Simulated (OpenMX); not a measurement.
## SiO2: equation of state with PBE

Crystal: SiO2.

```
Si O
1.0
     4.91656    0.00000    0.00000
    -2.45828    4.25786    0.00000
     0.00000    0.00000    5.43163
Si O
3 6
Direct
  0.46880 0.00000 0.66667
  0.53120 0.53120 0.00000
  0.00000 0.46880 0.33333
  0.73144 0.14454 0.45218
  0.85546 0.58690 0.11885
  0.41310 0.26856 0.78551
  0.26856 0.41310 0.21449
  0.58690 0.85546 0.88115
  0.14454 0.73144 0.54782
```

The cell comes from a database or a generator and needn't be the stable form of this composition.

```
Program             : OpenMX 3.8.5
Task                : equation of state
Functional          : PBE
Potentials or basis : OpenMX 2013 PBE set, Si7.0-s2p1d1, O6.0-s2p2, fixed grid of 50 × 50 × 64 points
k mesh              : 7 × 7 × 5
Occupations         : fermi-dirac, width 0.05 eV
Spin                : no spin polarisation
```

```json
{
 "Equilibrium volume": "13.37 Å³/atom (rough: see the caveat)",
 "Bulk modulus at fixed shape and positions": "172 GPa (rough)"
}
```

Energy against volume, from the lowest point:
| volume (Å³/atom) | energy (meV/atom) |
| --- | --- |
| 11.876 | 108.90 |
| 12.129 | 72.45 |
| 12.381 | 44.28 |
| 12.634 | 23.64 |
| 12.887 | 9.78 |
| 13.139 | 2.10 |
| 13.392 | 0.00 |

Caveat: the minimum lies near or beyond the end of the volumes run; volumes in these bases differ from converged ones by about 1 %, for some elements by several; the cell was scaled at fixed shape and fractional positions, which overstates the stiffness of a crystal with free parameters, most of all of layers and chains; the basis of atomic orbitals isn't converged, which shifts pressures, moduli and gaps.
